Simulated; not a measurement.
# LaPt2Si2 (P4/nmm): the equilibrium volume, part 2 of 2

Aim: the volume at which the pressure of LaPt2Si2 (P4/nmm) vanishes.

DFT PBEsol, scalar-relativistic, plane waves, PAW. Earlier steps stand in the parts before.

## 3. Full relaxation

input.yaml reads:

```yaml
crystal:
  lattice:
    - [4.2142286684, 0.0, 0.0]
    - [0.0, 4.2142286684, 0.0]
    - [0.0, 0.0, 9.9049259983]
  atoms:
    - { symbol: La, position: [0.0, 0.5, 0.7449588416] }
    - { symbol: La, position: [0.5, 0.0, 0.2550411584] }
    - { symbol: Si, position: [0.0, 0.0, 0.5] }
    - { symbol: Si, position: [0.5, 0.5, 0.5] }
    - { symbol: Si, position: [0.0, 0.5, 0.1339512248] }
    - { symbol: Si, position: [0.5, 0.0, 0.8660487752] }
    - { symbol: Pt, position: [0.0, 0.0, 0.0] }
    - { symbol: Pt, position: [0.5, 0.5, 0.0] }
    - { symbol: Pt, position: [0.0, 0.5, 0.3766565644] }
    - { symbol: Pt, position: [0.5, 0.0, 0.6233434356] }
basis:
  ecutwfc: 420
kpoints:
  mp_grid: { grid: [8, 8, 4] }
hamiltonian:
  xc: pbesol
scf:
  occupations: { method: gaussian, width: 0.05 }
output:
  forces: true
  stress: true
  eigenvalues: true
  write_density: true
  write_potential: true
  elf: true
  volumetric_format: npy
relax:
  adjacent_minimum: "off"
  f_tol: 0.01
  max_steps: 50
  cell: { stress_tol: 0.1 }
```

Started as:

```bash
> dft run input.yaml --threads 8 --pin off --max-ram 14336MiB --backend cpu --events-out ev --progress --plain --runs-dir out
```

Output:

```text
Warning: RAYON_NUM_THREADS=8 ignored (pool sized by the plan → 8); use --threads N
Engine: dft, x86_64-unknown-linux-gnu
Pseudopotentials: kind: paw
Pseudopotential: La, paw, valence charge 11, recommended cutoff 420 eV (normal), La.paw
Pseudopotential: Si, paw, valence charge 4, recommended cutoff 420 eV (normal), Si.paw
Pseudopotential: Pt, paw, valence charge 18, recommended cutoff 420 eV (normal), Pt.paw
Functional definition: PBEsol
  exchange = pbesol_x
  correlation = pbesol_c
Crystal: 10 atoms, lattice volume = 175.909 Å³
Basis set: ecut = 420 eV, 3389 PW (Γ), exchange–correlation on 60×60×144 points (8 copies of the dense FFT grid, shifted against one another)
Bands: 66, of which v1, the nominal top of the filled ones, is band 55 counted from 1 (54 counted from 0)
Symmetry: 16 space group operations
Space group: P4/nmm (ITA 129), of the structure as read, at distance tolerance 5.6e-5 Å
k-points: 45 of 256
Non-local potential: La, projectors of the file, l = 0: 3, l = 1: 2, l = 2: 2, l = 3: 3
Non-local potential: Si, projectors of the file, l = 0: 2, l = 1: 2, l = 2: 2
Non-local potential: Pt, projectors of the file, l = 0: 3, l = 1: 2, l = 2: 2, l = 3: 1
PAW form: soft (Blöchl's): semilocal exchange-correlation on the pseudo side does not see the compensation charge
PAW frozen core: La, regenerated for the run's functional, and the local potential with it (the file was generated under x = pbe(κ = 0.804, μ = 0.2195149727645171), c = pbe(β = 0.06672455060314922))
PAW frozen core: Si, regenerated for the run's functional, and the local potential with it (the file was generated under x = pbe(κ = 0.804, μ = 0.2195149727645171), c = pbe(β = 0.06672455060314922))
PAW frozen core: Pt, regenerated for the run's functional, and the local potential with it (the file was generated under x = pbe(κ = 0.804, μ = 0.2195149727645171), c = pbe(β = 0.06672455060314922))
PAW one-centre angular grid: La, 590 points (default); XC on 64 Gauss nodes
PAW one-centre angular grid: Si, 110 points (default); XC on 64 Gauss nodes
PAW one-centre angular grid: Pt, 590 points (default); XC on 64 Gauss nodes
Initial density: superposition of atomic densities (neutral atoms: chi_scale 0, normalization atom), corrected by the library's trained network
Initial wavefunctions: pseudopotential atomic-orbital guess
Functional: x = pbesol(κ = 0.804, μ = 0.12345679012345678), c = pbesol(β = 0.046)
SCF iter   1: F=—  HF=-64355.420345 eV  |F-HF|=—  |Δ(HF+E_count)|=         —  Δρ=4.73e-3  dr2=4.66e-2  ethr=1.77e-3  ⟨swp⟩=6.6  Hψ=11674  notcnv=0  defer=15
preconditioner: auto → Kerker (q_TF=auto, 2.523 Å⁻¹)  [metal: Δε(μ)=0.049 eV  Ē_g=8.236 eV  σ=0.050 eV  W_gap=0.46  n_scr=54 (ndim 8)  ℏωp=24.1 eV  f_vac=0.000  D(μ)=4.01/eV (n_scr^D=26)]
SCF iter   2: F=—  HF=-64355.411649 eV  |F-HF|=—  |Δ(HF+E_count)|=   8.70e-3  Δρ=2.53e-3  dr2=1.22e-2  ethr=4.24e-5  ⟨swp⟩=2.8  Hψ=6249  notcnv=0  defer=205
SCF iter   3: F=—  HF=-64355.409684 eV  |F-HF|=—  |Δ(HF+E_count)|=   1.97e-3  Δρ=6.15e-4  dr2=1.21e-3  ethr=1.11e-5  ⟨swp⟩=2.1  Hψ=4219  notcnv=0  defer=205
SCF iter   4: F=—  HF=-64355.409430 eV  |F-HF|=—  |Δ(HF+E_count)|=   2.54e-4  Δρ=1.71e-4  dr2=7.15e-5  ethr=1.10e-6  ⟨swp⟩=2.0  Hψ=5203  notcnv=0  defer=205
SCF iter   5: F=—  HF=-64355.409345 eV  |F-HF|=—  |Δ(HF+E_count)|=   8.50e-5  Δρ=6.84e-5  dr2=1.33e-5  ethr=6.50e-8  ⟨swp⟩=2.0  Hψ=4362  notcnv=0  defer=203
SCF iter   6: F=—  HF=-64355.409343 eV  |F-HF|=—  |Δ(HF+E_count)|=   1.43e-6  Δρ=1.36e-5  dr2=4.69e-7  ethr=1.21e-8  ⟨swp⟩=2.0  Hψ=4259  notcnv=0  defer=203
SCF iter   7: F=-64355.409343 eV  HF=-64355.409343 eV  |F-HF|=3.31e-8  |Δ(HF+E_count)|=   7.45e-8  Δρ=4.70e-6  dr2=4.99e-8  ethr=9.09e-11  ⟨swp⟩=16.6  Hψ=25127  notcnv=0
SCF 1 converged in 7 iterations: F = -64355.409343 eV  dr2 = 4.99e-8
relax step   1: F+E_penalty+E_count = -64355.40934312 eV  Δ(F+E_penalty+E_count) = +0.000e0 eV  max|allowed force component| = 3.589e-1 eV/Å  Δτ_max = 0.0000 Å  P = +2.339 GPa  Ω = 175.909 Å³  (7 SCF iters, dr2 threshold 1.00e-7 eV, accepted)
Crystal: 10 atoms, lattice volume = 180.696 Å³
Basis set: ecut = 420 eV, 3489 PW (Γ), exchange–correlation on 60×60×144 points (8 copies of the dense FFT grid, shifted against one another)
Initial density: handed on by an earlier stage of this run
Initial wavefunctions: those handed on with the density
iter 1 solved again at ethr=2.78e-4 eV; its pass at ethr=3.10e-3 eV (dr2=3.05e-1 eV) is discarded
SCF iter   1: F=—  HF=-64355.490298 eV  |F-HF|=—  |Δ(HF+E_count)|=         —  Δρ=8.29e-3  dr2=3.10e-1  ethr=2.78e-4  ⟨swp⟩=2.4  Hψ=14623  notcnv=0  defer=6
preconditioner: auto → Kerker (q_TF=auto, 2.512 Å⁻¹)  [metal: Δε(μ)=0.006 eV  Ē_g=8.220 eV  σ=0.050 eV  W_gap=0.07  n_scr=54 (ndim 8)  ℏωp=23.8 eV  f_vac=0.000  D(μ)=5.93/eV (n_scr^D=54)]
SCF iter   2: F=—  HF=-64355.451120 eV  |F-HF|=—  |Δ(HF+E_count)|=   3.92e-2  Δρ=2.90e-3  dr2=2.13e-2  ethr=2.78e-4  ⟨swp⟩=4.1  Hψ=4879  notcnv=0
SCF iter   3: F=—  HF=-64355.447200 eV  |F-HF|=—  |Δ(HF+E_count)|=   3.92e-3  Δρ=1.51e-3  dr2=8.89e-3  ethr=1.93e-5  ⟨swp⟩=2.0  Hψ=3816  notcnv=0
SCF iter   4: F=—  HF=-64355.445157 eV  |F-HF|=—  |Δ(HF+E_count)|=   2.04e-3  Δρ=3.93e-4  dr2=4.46e-4  ethr=8.08e-6  ⟨swp⟩=2.7  Hψ=4759  notcnv=0  defer=1
SCF iter   5: F=—  HF=-64355.445003 eV  |F-HF|=—  |Δ(HF+E_count)|=   1.54e-4  Δρ=1.69e-4  dr2=1.31e-4  ethr=4.05e-7  ⟨swp⟩=2.0  Hψ=5151  notcnv=0  defer=1
SCF iter   6: F=—  HF=-64355.444985 eV  |F-HF|=—  |Δ(HF+E_count)|=   1.80e-5  Δρ=3.37e-5  dr2=5.22e-6  ethr=1.19e-7  ⟨swp⟩=2.4  Hψ=4665  notcnv=0  defer=1
SCF iter   7: F=-64355.444984 eV  HF=-64355.444985 eV  |F-HF|=4.57e-7  |Δ(HF+E_count)|=   5.20e-7  Δρ=1.12e-5  dr2=5.66e-7  ethr=9.09e-10  ⟨swp⟩=17.6  Hψ=30808  notcnv=0
the search or the solves at the SCF's close seem to have found levels that the self-consistency loop had missed (the run counts 2). By its estimate they hold under 1e-12 electrons; where the run keeps them, the occupations were computed again with them
SCF 2 converged in 7 iterations: F = -64355.444984 eV  dr2 = 5.66e-7
  Residual-converged pass: ⟨swp⟩=1.0  Hψ=3150  notcnv=0  max |occ|·‖R‖ = 7.0e-9 eV (tolerance 1.0e-8 eV)  dr2=5.66e-7  dr2_onsite=2.14e-8  max |Δocc| = 1.1e-10
relax step   2: F+E_penalty+E_count = -64355.44498444 eV  Δ(F+E_penalty+E_count) = -3.564e-2 eV  max|allowed force component| = 1.425e-1 eV/Å  Δτ_max = 0.0303 Å  P = -1.623 GPa  Ω = 180.696 Å³  energy of the carried Pulay correction = -1.126e-3 eV  (7 SCF iters, dr2 threshold 1.00e-6 eV, accepted)
Crystal: 10 atoms, lattice volume = 179.076 Å³
iter 1 solved again at ethr=4.69e-5 eV; its pass at ethr=3.10e-3 eV (dr2=5.16e-2 eV) is discarded
SCF iter   1: F=—  HF=-64355.460778 eV  |F-HF|=—  |Δ(HF+E_count)|=         —  Δρ=2.67e-3  dr2=5.15e-2  ethr=4.69e-5  ⟨swp⟩=1.4  Hψ=13068  notcnv=0
preconditioner: auto → Kerker (q_TF=auto, 2.515 Å⁻¹)  [metal: Δε(μ)=0.026 eV  Ē_g=8.157 eV  σ=0.050 eV  W_gap=0.28  n_scr=54 (ndim 8)  ℏωp=23.9 eV  f_vac=0.000  D(μ)=5.10/eV (n_scr^D=38)]
SCF iter   2: F=—  HF=-64355.456229 eV  |F-HF|=—  |Δ(HF+E_count)|=   4.55e-3  Δρ=8.77e-4  dr2=3.82e-3  ethr=4.69e-5  ⟨swp⟩=2.7  Hψ=4163  notcnv=0
SCF iter   3: F=—  HF=-64355.455840 eV  |F-HF|=—  |Δ(HF+E_count)|=   3.89e-4  Δρ=4.50e-4  dr2=2.38e-3  ethr=3.48e-6  ⟨swp⟩=1.9  Hψ=3394  notcnv=0
SCF iter   4: F=—  HF=-64355.455546 eV  |F-HF|=—  |Δ(HF+E_count)|=   2.93e-4  Δρ=1.43e-4  dr2=1.55e-4  ethr=2.16e-6  ⟨swp⟩=2.0  Hψ=3452  notcnv=0
SCF iter   5: F=—  HF=-64355.455467 eV  |F-HF|=—  |Δ(HF+E_count)|=   7.94e-5  Δρ=7.84e-5  dr2=3.03e-5  ethr=1.41e-7  ⟨swp⟩=2.4  Hψ=4606  notcnv=0
SCF iter   6: F=-64355.455463 eV  HF=-64355.455464 eV  |F-HF|=5.76e-7  |Δ(HF+E_count)|=   2.91e-6  Δρ=1.77e-5  dr2=8.76e-7  ethr=9.09e-10  ⟨swp⟩=15.4  Hψ=32085  notcnv=0
SCF 3 converged in 6 iterations: F = -64355.455463 eV  dr2 = 8.76e-7
  Residual-converged pass: ⟨swp⟩=1.0  Hψ=3153  notcnv=0  max |occ|·‖R‖ = 7.1e-9 eV (tolerance 1.0e-8 eV)  dr2=8.76e-7  dr2_onsite=7.95e-8  max |Δocc| = 6.5e-11
relax step   3: F+E_penalty+E_count = -64355.45546339 eV  Δ(F+E_penalty+E_count) = -1.048e-2 eV  max|allowed force component| = 1.049e-1 eV/Å  Δτ_max = 0.0048 Å  P = -0.242 GPa  Ω = 179.076 Å³  energy of the carried Pulay correction = -7.483e-4 eV  (6 SCF iters, dr2 threshold 1.00e-6 eV, accepted)
[... 11 lines left out ...]
relax step   4: F+E_penalty+E_count = -64355.45638673 eV  Δ(F+E_penalty+E_count) = -9.233e-4 eV  max|allowed force component| = 4.871e-2 eV/Å  Δτ_max = 0.0037 Å  P = +0.016 GPa  Ω = 178.830 Å³  energy of the carried Pulay correction = -6.908e-4 eV  (6 SCF iters, dr2 threshold 6.88e-7 eV, accepted)
[... 10 lines left out ...]
relax step   5: F+E_penalty+E_count = -64355.45661101 eV  Δ(F+E_penalty+E_count) = -2.243e-4 eV  max|allowed force component| = 1.021e-2 eV/Å  Δτ_max = 0.0041 Å  P = -0.023 GPa  Ω = 178.913 Å³  energy of the carried Pulay correction = -7.103e-4 eV  (6 SCF iters, dr2 threshold 1.48e-7 eV, accepted)
[... 10 lines left out ...]
relax step   6: F+E_penalty+E_count = -64355.45663635 eV  Δ(F+E_penalty+E_count) = -2.534e-5 eV  max|allowed force component| = 7.349e-3 eV/Å  Δτ_max = 0.0016 Å  P = +0.031 GPa  Ω = 178.862 Å³  energy of the carried Pulay correction = -6.984e-4 eV  (6 SCF iters, dr2 threshold 6.51e-9 eV, accepted)
Initial wavefunctions: pseudopotential atomic-orbital guess (no wavefunctions were taken with the density)
iter 1 solved again at ethr=1.52e-6 eV; its pass at ethr=3.10e-3 eV (dr2=1.68e-3 eV) is discarded
SCF iter   1: F=—  HF=-64355.457414 eV  |F-HF|=—  |Δ(HF+E_count)|=         —  Δρ=5.06e-5  dr2=3.45e-7  ethr=1.52e-6  ⟨swp⟩=3.1  Hψ=19780  notcnv=0
eigensolver tolerance schedule: the retry pair's looser diagonalisation over-reported the residual by 4857.58 of it (diagonalisation noise at an unbounded share of the residual, at the tolerance the schedule requests for it); recorded, not acted on — ethr = c·dr2/N_el stays at c = 1.0e-1
preconditioner: auto → Kerker (q_TF=auto, 2.516 Å⁻¹)  [metal: Δε(μ)=0.008 eV  Ē_g=8.192 eV  σ=0.050 eV  W_gap=0.09  n_scr=54 (ndim 8)  ℏωp=23.9 eV  f_vac=0.000  D(μ)=5.51/eV (n_scr^D=38)]
SCF iter   2: F=—  HF=-64355.457334 eV  |F-HF|=—  |Δ(HF+E_count)|=   8.06e-5  Δρ=2.56e-5  dr2=8.28e-8  ethr=3.14e-10  ⟨swp⟩=4.0  Hψ=6810  notcnv=0
SCF iter   3: F=—  HF=-64355.457334 eV  |F-HF|=—  |Δ(HF+E_count)|=   4.77e-7  Δρ=1.73e-6  dr2=2.56e-9  ethr=7.53e-11  ⟨swp⟩=2.1  Hψ=5084  notcnv=0
SCF iter   4: F=-64355.457334 eV  HF=-64355.457334 eV  |F-HF|=1.02e-10  |Δ(HF+E_count)|=   1.56e-9  Δρ=4.55e-7  dr2=2.68e-10  ethr=1.00e-12  ⟨swp⟩=10.9  Hψ=19779  notcnv=0
SCF 7 converged in 4 iterations: F = -64355.457334 eV  dr2 = 2.68e-10
relax step   7: F+E_penalty+E_count = -64355.45733426 eV  Δ(F+E_penalty+E_count) = -6.979e-4 eV  max|allowed force component| = 7.218e-3 eV/Å  Δτ_max = 0.0000 Å  P = +0.032 GPa  Ω = 178.862 Å³  stress off target by 4.14e-2 GPa  SCF on the basis re-selected at this cell (its energy is not comparable with the rows above)  (4 SCF iters)
basis re-selected at this cell: Δ(F+E_penalty+E_count) = -6.979e-4 eV, ΔP = +0.001 GPa vs the last step (what re-selecting the basis moved, of the pressure what is left beyond the Pulay correction that the steps carried, after the strain that the cell walked since its last selection, with what the two solves' SCF thresholds leave and, on support functions, any second-order correction that the steps lacked; it is no measure of the basis error at this ecutwfc). This SCF's stress stands 4.14e-2 GPa from its target on what of the cell is left free (relax.cell.stress_tol is 1.00e-1 GPa) and its largest allowed force component is 7.22e-3 eV/Å (relax.f_tol is 1.00e-2 eV/Å): within both
SCF converged after 4 iterations
Free energy (F): -64355.457334 eV
Harris-Foulkes:  -64355.457334 eV  (|F-HF|=1.02e-10)
Internal energy: -64355.450443 eV  (E = F + TS)
E sigma→0 (E₀):  -64355.453889 eV
Entropy (-TS):   -0.006892 eV (-0.689 meV/atom)
Fermi energy:    15.784211 eV
--- Per-component energies (eV) ---
  E_band       = -925.588020
  E_kinetic    = 3115.604073
  E_local      = -9850.557398  (includes V_loc(G=0)·N_el)
  E_nonlocal   = 1098.171847
  E_hartree    = 3862.343753
  E_xc         = -1549.120042
  E_vxc        = -1707.780273  (∫ρ·V_xc dr)
  E_paw        = -49917.897059  (= ΣΔE_a)
  E_vpaw       = -1305.714482  (= ΣTr[D̂ρ^β])
  E_aug_tail   = 0.000768  (compensation charges beyond the density's cutoff)
  E_ewald      = -11115.609571
  E_core_change = 1.613186  (= ΣΔE_core)
  E_smearing   = -0.006892  (= −TS)
  E_closure    = -0.000000  (closes the sum)
  Σ components = -64355.457334   (vs F -64355.457334, Δ=0.00e0)
--- Forces (eV/Å), atoms counted from 1 ---
  atom   1  La     0.00000000     0.00000000    -0.00262048
  atom   2  La     0.00000000     0.00000000     0.00262048
  atom   3  Si     0.00000000     0.00000000     0.00000000
  atom   4  Si     0.00000000     0.00000000     0.00000000
  atom   5  Si     0.00000000     0.00000000     0.00280251
  atom   6  Si     0.00000000     0.00000000    -0.00280251
  atom   7  Pt     0.00000000     0.00000000     0.00000000
  atom   8  Pt     0.00000000     0.00000000     0.00000000
  atom   9  Pt     0.00000000     0.00000000    -0.00721796
  atom  10  Pt     0.00000000     0.00000000     0.00721796
  max |Σ_I F_I| component: 5.55e-17 eV/Å
--- Stress (GPa, compression-positive) ---
        0.027447       0.000000       0.000000
        0.000000       0.027447       0.000000
        0.000000       0.000000       0.041395
  P = ⅓ Tr σ = 0.0321 GPa (0.321 kbar)
--- Band table (eV; the first three rows and the last of 45) ---
  k-point 0: bands = ["-83.3983", "-83.3982", "-83.0654", "-83.0592", "-37.5929", "-37.5908", "-37.5908", "-37.5891", "-37.5881", "-37.5881", "-37.3256", "-37.3256", "-37.2348", "-37.2348", "-37.2278", "-37.2094", "-16.3118", "-16.3082", "-0.4928", "-0.2868", "-0.0091", "-0.0091", "-0.0052", "-0.0052", "4.4798", "5.7900", "6.7463", "8.1021", "9.4261", "9.7442", "9.8104", "9.8104", "10.2514", "10.2997", "10.3932", "10.4876", "10.4876", "11.3217", "11.7676", "11.7676", "11.8049", "12.0207", "12.1988", "12.2392", "12.2392", "13.2440", "13.4492", "13.5877", "14.5044", "14.5044", "14.7543", "14.8959", "14.8959", "16.1163", "16.5300", "16.7758", "17.3529", "17.3529", "17.6385", "17.6385", "17.7797", "17.9229", "17.9840", "18.2243", "18.2770", "18.2956"]
  k-point 1: bands = ["-83.3983", "-83.3982", "-83.0654", "-83.0592", "-37.5929", "-37.5908", "-37.5908", "-37.5891", "-37.5881", "-37.5881", "-37.3256", "-37.3256", "-37.2348", "-37.2348", "-37.2278", "-37.2094", "-16.3113", "-16.3087", "-0.4670", "-0.3175", "-0.0108", "-0.0108", "-0.0035", "-0.0035", "4.5979", "5.5740", "6.8398", "8.1047", "9.3489", "9.7812", "9.7812", "9.8593", "10.2325", "10.2826", "10.3940", "10.5486", "10.5486", "11.3184", "11.6862", "11.6862", "11.8898", "12.0237", "12.2376", "12.3214", "12.3214", "12.6854", "13.4489", "14.3790", "14.4531", "14.4531", "14.7543", "14.8201", "14.8201", "16.0525", "16.5729", "16.7534", "17.1160", "17.5269", "17.5269", "17.7093", "17.7416", "17.7416", "17.9319", "18.2053", "18.2053", "18.2729"]
  k-point 2: bands = ["-83.3983", "-83.3982", "-83.0654", "-83.0592", "-37.5929", "-37.5908", "-37.5908", "-37.5891", "-37.5881", "-37.5881", "-37.3256", "-37.3256", "-37.2348", "-37.2348", "-37.2278", "-37.2094", "-16.3101", "-16.3100", "-0.4191", "-0.3703", "-0.0119", "-0.0119", "-0.0023", "-0.0023", "4.7794", "5.3140", "6.9157", "8.1072", "9.2740", "9.7553", "9.7553", "10.0145", "10.2141", "10.2223", "10.3948", "10.6096", "10.6096", "11.3151", "11.6154", "11.6154", "12.0267", "12.1565", "12.2049", "12.2765", "12.3909", "12.3909", "13.4486", "14.4042", "14.4042", "14.7466", "14.7466", "14.7543", "15.2109", "15.9931", "16.2131", "16.6206", "16.7206", "17.5964", "17.8020", "17.8020", "17.8532", "17.8532", "17.8880", "17.9924", "17.9924", "18.2690"]
  k-point 44: bands = ["-83.3982", "-83.3982", "-83.0623", "-83.0623", "-37.5924", "-37.5924", "-37.5907", "-37.5907", "-37.5887", "-37.5887", "-37.3359", "-37.3359", "-37.2265", "-37.2265", "-37.2183", "-37.2183", "-16.2771", "-16.2771", "-0.3036", "-0.3036", "-0.2950", "-0.2950", "-0.2303", "-0.2303", "6.9509", "6.9509", "7.0789", "7.0789", "9.0772", "9.0772", "9.1431", "9.1431", "11.4019", "11.4019", "11.4968", "11.4968", "11.6196", "11.6196", "11.6805", "11.6805", "11.7220", "11.7220", "12.1671", "12.1671", "12.4361", "12.4361", "12.8807", "12.8807", "12.9610", "12.9610", "13.8661", "13.8661", "14.0207", "14.0207", "14.5422", "14.5422", "15.2918", "15.2918", "18.1415", "18.1415", "18.2325", "18.2325", "18.2493", "18.2493", "18.3998", "18.3998"]
--- Relaxed structure (6 steps of the walk, 6 accepted, 1 SCFs on fresh bases) ---
  F+E_penalty+E_count = -64355.45733426 eV   max|allowed force component| = 7.218e-3 eV/Å   (the final SCF, on the basis selected at the relaxed cell)
  cell:  # Å, volume = 178.8625 Å³
    - [4.265297774045466, 1.009448865694475e-33, 0.0]
    - [1.0456622779166982e-33, 4.265297774045466, 0.0]
    - [0.0, 0.0, 9.831517785746867]
  atoms:
    - { symbol: La, position: [-4.070214247228122e-36, 0.5, 0.7441408993269001] }
    - { symbol: La, position: [0.5, 3.481104290392465e-36, 0.2558591006731] }
    - { symbol: Si, position: [4.498657852199488e-36, 9.81849928059412e-37, 0.5] }
    - { symbol: Si, position: [0.5, 0.5, 0.5] }
    - { symbol: Si, position: [-1.1925013671703411e-35, 0.5, 0.13065532484920842] }
    - { symbol: Si, position: [0.5, -4.4629542184519e-37, 0.8693446751507915] }
    - { symbol: Pt, position: [-1.90657404212264e-35, -1.0086276533701232e-35, 8.756872470700644e-21] }
    - { symbol: Pt, position: [0.5, 0.5, 8.756872470700644e-21] }
    - { symbol: Pt, position: [9.497166576865582e-36, 0.5, 0.3795638067837326] }
    - { symbol: Pt, position: [0.5, 3.124067952916309e-36, 0.6204361932162675] }
```

Wall time 14 s (8 threads of AMD EPYC 9R45 (Zen 5), shared host); peak memory 1.2 GiB.

Step by step:

```tsv
step	energy from step 1 (meV/atom)	largest force component (eV/Å)	pressure (GPa)	volume (Å³/atom)
1	0.0	0.359	2.34	17.591
2	-3.6	0.143	-1.62	18.070
3	-4.6	0.105	-0.24	17.908
4	-4.7	0.049	0.02	17.883
5	-4.7	0.010	-0.02	17.891
6	-4.7	0.007	0.03	17.886
7	-4.8	0.007	0.03	17.886
```

Step 1 is the start. Step 7 repeats the geometry before it on a plane-wave basis chosen anew for the final cell, which shifts the energy by -0.1 meV/atom.

Result: volume 17.886 Å³/atom, pressure 0.03 GPa, no gap.

## 4. The cell, before and after

How the cell compares, before and after:

| cell as typed | before | after | change |
| --- | --- | --- | --- |
| a (Å) | 4.214 | 4.265 | +1.2 % |
| b (Å) | 4.214 | 4.265 | +1.2 % |
| c (Å) | 9.905 | 9.832 | -0.7 % |
| volume (Å³/atom) | 17.591 | 17.886 | +1.7 % |
| shortest distance (Å) | 2.404 | 2.439 | +1.5 % |
| space group | P4/nmm | P4/nmm | same |

## 5. What came out

This closing draws on all 2 parts. Changes of volume or cell count from the first structure of part 1.

```
         quantity                                                                      value
           volume                                                             17.886 Å³/atom
         pressure                                                                   0.03 GPa
conventional cell  a = 4.265 Å, b = 4.265 Å, c = 9.832 Å, α = 90.00°, β = 90.00°, γ = 90.00°
  gap on the mesh                                                               none (metal)
```

In words: Over the 2 runs shown the cell moved from 17.59 to 17.89 Å³/atom, a change of +1.7 %, where the pressure is zero within 0.03 GPa. Spin–orbit coupling is left out, though the cell holds Pt; in elements this heavy it can shift levels and gaps by tenths of an eV.
